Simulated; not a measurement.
Runs of the program on Ba. The structure is cubic, space group Fm-3m (No. 225). The conventional cell has a = 6.465 Å, b = 6.465 Å, c = 6.465 Å, α = 90.00°, β = 90.00°, γ = 90.00°. This isn't the form of Ba at room conditions, which is bcc.

```tsv
level	potentials or basis	spin	k mesh	pressure (GPa)	relaxed volume (Å³/atom)
LDA	all-electron LAPW, scalar-relativistic	off	7 × 7 × 7	0.0	54.12
LDA	all-electron LAPW, scalar-relativistic	off	5 × 5 × 5	0.0	54.18
LDA	all-electron LAPW, relativistic spinors	SOC, no magnetisation	5 × 5 × 5	0.0	(a)
BLYP	all-electron LAPW, scalar-relativistic	off	7 × 7 × 7	0.0	67.67
PBEsol	all-electron LAPW, scalar-relativistic	off	7 × 7 × 7	0.0	(b)
```

Alike in all rows: task relaxation of cell and atoms; cell relaxed; smearing fermi-dirac 0.05 eV; basis error allowed 0.001 eV/atom.

Task: Estimate the missing entries.

Result: (a) 54.17; (b) 59.62.

Caveats: the volume moved by over 15 % (some runs); the k mesh is thin for a metal, which can move the energy by tens of meV per atom (some runs).

Not every run made on this cell is shown here.

Wall time of the runs: BLYP cell relaxation, 3.2 s; LDA cell relaxation (2 runs), 3.9 to 5.3 s each; PBEsol cell relaxation, 5.2 s; LDA cell relaxation with spin-orbit coupling, 26 s. They ran on one thread of Arm Neoverse V1. Each time covers all that its run computed. The hosts were shared, so the times are rough. The program was a development build.
